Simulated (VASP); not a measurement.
# CoH (Fm-3m) in VASP: a series of runs

One crystal, CoH, is run at these levels: LDA; tasks: single point.

Everything below comes from runs of VASP 6.6.1. Logs are shortened: lines on timing, memory, paths and dates and some standing lists are left out, and cuts for length are marked.

### Step 1. Starting point

The structure is cubic, space group Fm-3m (No. 225). Conventional cell: a = 3.686 Å, b = 3.686 Å, c = 3.686 Å, α = 90.00°, β = 90.00°, γ = 90.00°. Co (site symmetry m-3m) has 6 H at 1.84 Å as nearest neighbours. H (site symmetry m-3m) is surrounded by 6 Co at 1.84 Å.

The cell comes from a database or a generator and needn't be the stable form of this composition.

### Step 2. Single point, LDA, collinear spin, ferromagnetic start

Contents of INCAR:

```
  PREC = Accurate
  ENCUT = 280
  EDIFF = 1E-6
  ISMEAR = 0
  SIGMA = 0.05
  LREAL = False
  LASPH = True
  NELM = 100
  ALGO = Normal
  ISIF = 2
  LWAVE = False
  LCHARG = False
  ISPIN = 2
  MAGMOM = 2 0
  LORBIT = 11
  LMAXMIX = 4
  GGA = CA
  ADDGRID = False
```

Contents of KPOINTS:

```
Automatic mesh
0
Gamma
  6 6 6
```

Contents of POSCAR:

```
CoH
1.0
    0.0000000000      1.8429617100      1.8429617100
    1.8429617100      0.0000000000      1.8429617100
    1.8429617100      1.8429617100      0.0000000000
Co H
1 1
Direct
    0.0000000000      0.0000000000      0.0000000000
    0.5000000000      0.5000000000      0.5000000000
```

Potentials or basis: VASP PAW LDA potentials, release 64 (Co, H_s).

Started as:

```bash
$ cat potpaw_LDA.64/Co/POTCAR potpaw_LDA.64/H_s/POTCAR > POTCAR
$ mpirun -np 1 vasp_std > vasp.out
```

OUTCAR:

```text
PREC = Accurate
   ENCUT = 280
   EDIFF = 1E-6
   ISMEAR = 0
   LREAL = False
   LASPH = True
   NELM = 100
   ISIF = 2
   ISPIN = 2
   LORBIT = 11
   GGA = CA

 Found     16 irreducible k-points:

 Following reciprocal coordinates:
            Coordinates               Weight
  0.000000  0.000000  0.000000      1.000000
  0.166667  0.000000  0.000000      8.000000
  0.333333  0.000000  0.000000      8.000000
  0.500000  0.000000  0.000000      4.000000
  0.166667  0.166667  0.000000      6.000000
  0.333333  0.166667  0.000000     24.000000
   k-points           NKPTS =     16   k-points in BZ     NKDIM =     16   number of bands    NBANDS=     10
   number of dos      NEDOS =    301   number of ions     NIONS =      2
   total plane-waves  NPLWV =   2744
   dimension x,y,z NGX =    14 NGY =   14 NGZ =   14
   dimension x,y,z NGXF=    28 NGYF=   28 NGZF=   28
   ions per type =               1   1
   NGX,Y,Z   is equivalent  to a cutoff of   8.93,  8.93,  8.93 a.u.
   NGXF,Y,Z  is equivalent  to a cutoff of  17.86, 17.86, 17.86 a.u.
 SYSTEM =  unknown system
   PREC   = accura    normal or accurate (medium, high low for compatibility)
   ISTART =      0    job   : 0-new  1-cont  2-samecut
   ICHARG =      2    charge: 1-file 2-atom 10-const
   ISPIN  =      2    spin polarized calculation?
   LNONCOLLINEAR =      F non collinear calculations
   LSORBIT =      F    spin-orbit coupling
   LASPH  =      T    aspherical Exc in radial PAW
   ENCUT  =  280.0 eV  20.58 Ry    4.54 a.u.   3.56  3.56  3.56*2*pi/ulx,y,z
   NELM   =    100;   NELMIN=  2; NELMDL= -5     # of ELM steps
   EDIFF  = 0.1E-05   stopping-criterion for ELM
[... 18 lines left out ...]
     AMIX     =   0.40;   BMIX     =  1.00
     AMIX_MAG =   1.60;   BMIX_MAG =  1.00
  volume/ion in A,a.u.               =       6.26        42.24
  Fermi-wavevector in a.u.,A,eV,Ry     =   1.518968  2.870433 31.392214  2.307263
  Thomas-Fermi vector in A             =   2.628017
   LORBIT       =     11    0 simple, 1 ext, 2 COOP (PROOUT), +10 PAW based schemes
   GGA     = CA    functional components
[... 5 lines left out ...]
 spin polarized calculation
 Gauss-broadening in eV      SIGMA  =   0.05
  energy-cutoff  :      280.00
  volume of cell :       12.52
 maximum number of plane-waves:       138
   NGX =  7   NGY =  7   NGZ =  7

 number of electron      10.0000000 magnetization       2.0000000

 number of electron       9.9999964 magnetization       1.0833596

 Free energy of the ion-electron system (eV)
  ---------------------------------------------------
  ext. energy  EPLUGINS =         0.00000000
  ---------------------------------------------------
  free energy    TOTEN  =       -11.77207495 eV

  energy without entropy =      -11.76832050  energy(sigma->0) =      -11.77019772

 E-fermi :   9.9577     XC(G=0): -13.7015

 val. band max:        9.9363356042   @ k =   0.3333   0.3333   0.0000
 cond. band min:       9.9619734475   @ k =   0.5000   0.3333   0.1667
 fundamental gap:      0.0256378434
 Fermi energy:         9.9576657773

 spin component 1

 k-point     1 :       0.0000    0.0000    0.0000
  band No.  band energies     occupation
      1      -2.4255      1.00000
      2       7.5067      1.00000
      3       7.5067      1.00000
      4       7.5067      1.00000
      5       8.5182      1.00000
      6       8.5182      1.00000
      7      25.1115      0.00000
      8      30.6507      0.00000
      9      31.1484      0.00000
     10      31.1484      0.00000

 k-point     2 :       0.1667    0.0000    0.0000
  band No.  band energies     occupation
      1      -1.5098      1.00000
      2       7.1953      1.00000
      3       7.6638      1.00000
      4       7.6638      1.00000
      5       8.4570      1.00000
      6       8.4570      1.00000
      7      21.3664      0.00000
      8      27.5802      0.00000
      9      30.7781      0.00000
     10      30.7781      0.00000

 k-point     3 :       0.3333    0.0000    0.0000
  band No.  band energies     occupation
      1       0.9680      1.00000
      2       6.2830      1.00000
      3       7.4799      1.00000
      4       7.4799      1.00000
      5       8.9065      1.00000
      6       8.9065      1.00000
      7      16.3244      0.00000
      8      24.0685      0.00000
      9      30.5502      0.00000
     10      30.5502      0.00000

 k-point     4 :       0.5000    0.0000    0.0000
  band No.  band energies     occupation
      1       3.6139      1.00000
      2       4.6653      1.00000
      3       7.2895      1.00000
      4       7.2895      1.00000
      5       9.2741      1.00000
      6       9.2741      1.00000
      7      14.0662      0.00000
      8      22.6832      0.00000
      9      30.8716      0.00000
     10      30.8716      0.00000

 k-point     5 :       0.1667    0.1667    0.0000
  band No.  band energies     occupation
      1      -1.2475      1.00000
      2       7.0313      1.00000
      3       7.8792      1.00000
      4       7.8792      1.00000
      5       7.9852      1.00000
      6       8.6937      1.00000
      7      21.6931      0.00000
      8      27.5004      0.00000
      9      27.5004      0.00000
     10      29.0064      0.00000

 k-point     6 :       0.3333    0.1667    0.0000
  band No.  band energies     occupation
      1       0.5468      1.00000
      2       6.5276      1.00000
      3       7.3122      1.00000
      4       7.9809      1.00000
      5       8.7025      1.00000
      6       9.0367      1.00000
      7      18.1130      0.00000
      8      23.4906      0.00000
      9      25.9070      0.00000
     10      29.6580      0.00000

 [... further k-points ...]

 spin component 2

 k-point     1 :       0.0000    0.0000    0.0000
  band No.  band energies     occupation
      1      -2.3558      1.00000
      2       8.5203      1.00000
      3       8.5203      1.00000
      4       8.5203      1.00000
      5       9.5144      1.00000
      6       9.5144      1.00000
      7      25.1333      0.00000
      8      30.6511      0.00000
      9      31.2473      0.00000
     10      31.2473      0.00000

 k-point     2 :       0.1667    0.0000    0.0000
  band No.  band energies     occupation
      1      -1.4402      1.00000
      2       8.1498      1.00000
      3       8.6750      1.00000
      4       8.6750      1.00000
      5       9.4535      1.00000
      6       9.4535      1.00000
      7      21.4769      0.00000
      8      27.7857      0.00000
      9      30.9722      0.00000
     10      30.9722      0.00000

 k-point     3 :       0.3333    0.0000    0.0000
  band No.  band energies     occupation
      1       1.0452      1.00000
      2       7.0157      1.00000
      3       8.4249      1.00000
      4       8.4249      1.00000
      5       9.9819      0.24691
      6       9.9819      0.24690
      7      16.7645      0.00000
      8      24.1844      0.00000
      9      30.8133      0.00000
     10      30.8133      0.00000

 k-point     4 :       0.5000    0.0000    0.0000
  band No.  band energies     occupation
      1       3.6471      1.00000
      2       5.2131      1.00000
      3       8.2095      1.00000
      4       8.2095      1.00000
      5      10.3898      0.00000
      6      10.3899      0.00000
      7      14.8088      0.00000
      8      22.7160      0.00000
      9      31.0949      0.00000
     10      31.0949      0.00000

 k-point     5 :       0.1667    0.1667    0.0000
  band No.  band energies     occupation
      1      -1.1759      1.00000
      2       7.9905      1.00000
      3       8.9087      1.00000
      4       8.9091      1.00000
      5       8.9091      1.00000
      6       9.7004      1.00000
      7      21.7808      0.00000
      8      27.7345      0.00000
      9      27.7345      0.00000
     10      29.2207      0.00000

 k-point     6 :       0.3333    0.1667    0.0000
  band No.  band energies     occupation
      1       0.6346      1.00000
      2       7.3825      1.00000
      3       8.1808      1.00000
      4       8.9743      1.00000
      5       9.7297      1.00000
      6      10.1058      0.00001
      7      18.4077      0.00000
      8      23.7575      0.00000
      9      26.1574      0.00000
     10      29.9382      0.00000

 [... further k-points ...]

------------------------ aborting loop because EDIFF is reached ----------------------------------------

  FORCE on cell =-STRESS in cart. coord.  units (eV):
  Direction    XX          YY          ZZ          XY          YZ          ZX
  --------------------------------------------------------------------------------------
  -------------------------------------------------------------------------------------
  Total       -1.1766890     -1.1766890     -1.1766890      0.0000000      0.0000000     -0.0000000
  in kB     -150.5890347   -150.5890347   -150.5890347      0.0000000      0.0000000     -0.0000000
  external PRESSURE =    -150.5890347 kB  Pullay stress =       0.0000000 kB

 VOLUME and BASIS-vectors are now :
 -----------------------------------------------------------------------------
  energy-cutoff  :      280.00
  volume of cell :       12.52
      direct lattice vectors                 reciprocal lattice vectors
     0.000000000  1.842961710  1.842961710    -0.271302435  0.271302435  0.271302435
     1.842961710  0.000000000  1.842961710     0.271302435 -0.271302435  0.271302435
     1.842961710  1.842961710  0.000000000     0.271302435  0.271302435 -0.271302435

 POSITION                                       TOTAL-FORCE (eV/Angst)
 -----------------------------------------------------------------------------------
      0.00000      0.00000      0.00000        -0.000000      0.000000     -0.000000
      1.84296      1.84296      1.84296         0.000000     -0.000000      0.000000
 -----------------------------------------------------------------------------------
    total drift:                               -0.000000      0.000000     -0.000000

  FREE ENERGIE OF THE ION-ELECTRON SYSTEM (eV)
  ---------------------------------------------------
  free  energy   TOTEN  =       -11.7720749465 eV

  energy  without entropy=      -11.7683205028  energy(sigma->0) =      -11.77019772

 total charge

# of ion       s       p       d       tot
------------------------------------------
    1        0.403   0.536   7.453   8.392
    2        0.683   0.087   0.000   0.770
--------------------------------------------------
tot          1.086   0.624   7.453   9.162

 magnetization (x)

# of ion       s       p       d       tot
------------------------------------------
    1       -0.007  -0.013   1.122   1.103
    2       -0.007  -0.005   0.000  -0.012
--------------------------------------------------
tot         -0.014  -0.018   1.122   1.090
```

It took 1.6 s on 1 thread of Intel Xeon 6975P-C (Granite Rapids), shared host; peak memory 0.11 GiB.

The run converged, but some of its settings lie outside the range that counts as converged, so its numbers aren't taken as properties of the crystal.

What came out:

| Quantity | Value |
| --- | --- |
| Free energy | -11.7721 eV |
| Band gap on the k mesh | none (metal or under the smearing width) |
| Net moment | 1.08 μB per cell |
| Site moments | Co +1.10; H -0.01 μB |
| Valence electrons inside the program's atomic spheres | Co 8.39; H 0.77 |

Caveat: the k mesh is coarse (spacing up to 0.49 Å⁻¹), so the values aren't converged; the cutoff is under 1.25 times the usual one of these potentials, so pressure, stress and relaxed cells hold a basis-set (Pulay) error.

### Step 3. Single point, LDA, collinear spin, ferromagnetic start

Edit INCAR of step 2 so:

```diff
@@ -1,3 +1,3 @@
   PREC = Accurate
-  ENCUT = 280
+  ENCUT = 650
   EDIFF = 1E-6
```

Contents of KPOINTS:

```
Automatic mesh
0
Gamma
  4 4 4
```

POSCAR is that of step 2.

Potentials or basis: VASP PAW LDA potentials, release 64 (Co, H_s).

Started as:

```bash
$ cat potpaw_LDA.64/Co/POTCAR potpaw_LDA.64/H_s/POTCAR > POTCAR
$ mpirun -np 1 vasp_std > vasp.out
```

OUTCAR:

```text
PREC = Accurate
   ENCUT = 650
   EDIFF = 1E-6
   ISMEAR = 0
   LREAL = False
   LASPH = True
   NELM = 100
   ISIF = 2
   ISPIN = 2
   LORBIT = 11
   GGA = CA

 Found      8 irreducible k-points:

 Following reciprocal coordinates:
            Coordinates               Weight
  0.000000  0.000000  0.000000      1.000000
  0.250000  0.000000  0.000000      8.000000
  0.500000  0.000000  0.000000      4.000000
  0.250000  0.250000  0.000000      6.000000
  0.500000  0.250000  0.000000     24.000000
 -0.250000  0.250000  0.000000     12.000000
   k-points           NKPTS =      8   k-points in BZ     NKDIM =      8   number of bands    NBANDS=     10
   number of dos      NEDOS =    301   number of ions     NIONS =      2
   total plane-waves  NPLWV =  13824
   dimension x,y,z NGX =    24 NGY =   24 NGZ =   24
   dimension x,y,z NGXF=    48 NGYF=   48 NGZF=   48
   ions per type =               1   1
   NGX,Y,Z   is equivalent  to a cutoff of  15.31, 15.31, 15.31 a.u.
   NGXF,Y,Z  is equivalent  to a cutoff of  30.62, 30.62, 30.62 a.u.
 SYSTEM =  unknown system
   PREC   = accura    normal or accurate (medium, high low for compatibility)
[... 225 lines left out ...]
     10      28.9937      0.00000

 [... further k-points ...]

------------------------ aborting loop because EDIFF is reached ----------------------------------------

  FORCE on cell =-STRESS in cart. coord.  units (eV):
  Direction    XX          YY          ZZ          XY          YZ          ZX
  --------------------------------------------------------------------------------------
  -------------------------------------------------------------------------------------
  Total       -1.1625761     -1.1625761     -1.1625761      0.0000000      0.0000000     -0.0000000
  in kB     -148.7829010   -148.7829010   -148.7829010      0.0000000      0.0000000     -0.0000000
  external PRESSURE =    -148.7829010 kB  Pullay stress =       0.0000000 kB

 VOLUME and BASIS-vectors are now :
 -----------------------------------------------------------------------------
  energy-cutoff  :      650.00
  volume of cell :       12.52
      direct lattice vectors                 reciprocal lattice vectors
     0.000000000  1.842961710  1.842961710    -0.271302435  0.271302435  0.271302435
     1.842961710  0.000000000  1.842961710     0.271302435 -0.271302435  0.271302435
     1.842961710  1.842961710  0.000000000     0.271302435  0.271302435 -0.271302435

 POSITION                                       TOTAL-FORCE (eV/Angst)
 -----------------------------------------------------------------------------------
      0.00000      0.00000      0.00000         0.000000      0.000000      0.000000
      1.84296      1.84296      1.84296        -0.000000     -0.000000     -0.000000
 -----------------------------------------------------------------------------------
    total drift:                                0.000000     -0.000000     -0.000000

  FREE ENERGIE OF THE ION-ELECTRON SYSTEM (eV)
  ---------------------------------------------------
  free  energy   TOTEN  =       -11.7961993790 eV

  energy  without entropy=      -11.7940426575  energy(sigma->0) =      -11.79512102

 total charge

# of ion       s       p       d       tot
------------------------------------------
    1        0.407   0.507   7.499   8.413
    2        0.679   0.091   0.000   0.770
--------------------------------------------------
tot          1.086   0.598   7.499   9.183

 magnetization (x)

# of ion       s       p       d       tot
------------------------------------------
    1       -0.005  -0.014   0.915   0.896
    2       -0.009  -0.005   0.000  -0.014
--------------------------------------------------
tot         -0.013  -0.019   0.915   0.882
```

stdout:

```text
POSCAR found type information on POSCAR CoH
 POSCAR found :  2 types and       2 ions
 scaLAPACK will be used
 LDA part: xc-table for (Slater(with rela. corr.)+CA(PZ))
 , standard interpolation
 POSCAR, INCAR and KPOINTS ok, starting setup
 FFT: planning ... GRIDC
 FFT: planning ... GRID_SOFT
 FFT: planning ... GRID
 WAVECAR not read
 entering main loop
```

Run time: 3.6 s. Hardware: 1 thread of Intel Xeon 6975P-C (Granite Rapids), shared host; peak memory 0.13 GiB.

These settings aren't checked as converged: the numbers below hold their error.

Results:

```yaml
Free_energy: -11.7962 eV
Pressure: -14.9 GPa
Band_gap_on_the_k_mesh: none (metal or under the smearing width)
Net_moment: 0.87 μB per cell
Site_moments: Co +0.90; H -0.01 μB
Valence_electrons_inside_the_program's_atomic_spheres: Co 8.41; H 0.77
```

Caveat: the k mesh is coarse (spacing up to 0.74 Å⁻¹), so the values aren't converged.

### Step 4. The reference run

An earlier run on the cell as given: functional PBE; potentials or basis VASP PAW PBE potentials, release 64 (Co, H); cutoff 520 eV; k mesh 12 × 12 × 12; occupations fermi-dirac, width 0.05 eV; collinear spin, ferromagnetic start; starting moments [2.0, 0.0] μB.

* Pressure: 2.3 GPa
* Band gap on the k mesh: none (metal or under the smearing width)
* Net moment: 1.16 μB per cell
* Site moments: Co +1.20; H -0.01 μB
* Valence electrons inside the program's atomic spheres: Co 8.37; H 0.55
